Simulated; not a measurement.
Mo:

```
CELL_PARAMETERS angstrom
-1.58381 1.58381 1.58381
1.58381 -1.58381 1.58381
1.58381 1.58381 -1.58381
ATOMIC_POSITIONS crystal
Mo 0.00000 0.00000 0.00000
```

Program: an electronic-structure code. Alike in all runs: task band structure; cell as given; smearing fermi-dirac 0.05 eV; basis error allowed 0.001 eV/atom.

Order these runs on this cell by their pressure, lowest first.
A. level PBE; potentials or basis all-electron LAPW, relativistic spinors; spin SOC, no magnetisation; k mesh 9 × 9 × 9; cutoff (eV) 250
B. level r2SCAN; potentials or basis all-electron LAPW, scalar-relativistic; spin off; k mesh 12 × 12 × 12; cutoff (eV) 249
C. level PBEsol; potentials or basis all-electron LAPW, relativistic spinors; spin SOC, no magnetisation; k mesh 9 × 9 × 9; cutoff (eV) 250
D. level RPBE; potentials or basis all-electron LAPW, scalar-relativistic; spin off; k mesh 12 × 12 × 12; cutoff (eV) 249

C (-9.7 GPa), B (-4.5 GPa), A (-2.0 GPa), D (1.5 GPa).

Caveats: the k mesh is thin for a metal, which can move the energy by tens of meV per atom (some runs).

Wall time of the runs: RPBE band structure, 7.7 s; r2SCAN band structure, 9.9 s; PBE band structure with spin-orbit coupling, 48 s; PBEsol band structure with spin-orbit coupling, 50 s. They ran on one thread of Arm Neoverse V1. This isn't a like-for-like benchmark. The hosts were shared with other jobs. The program was a development build.
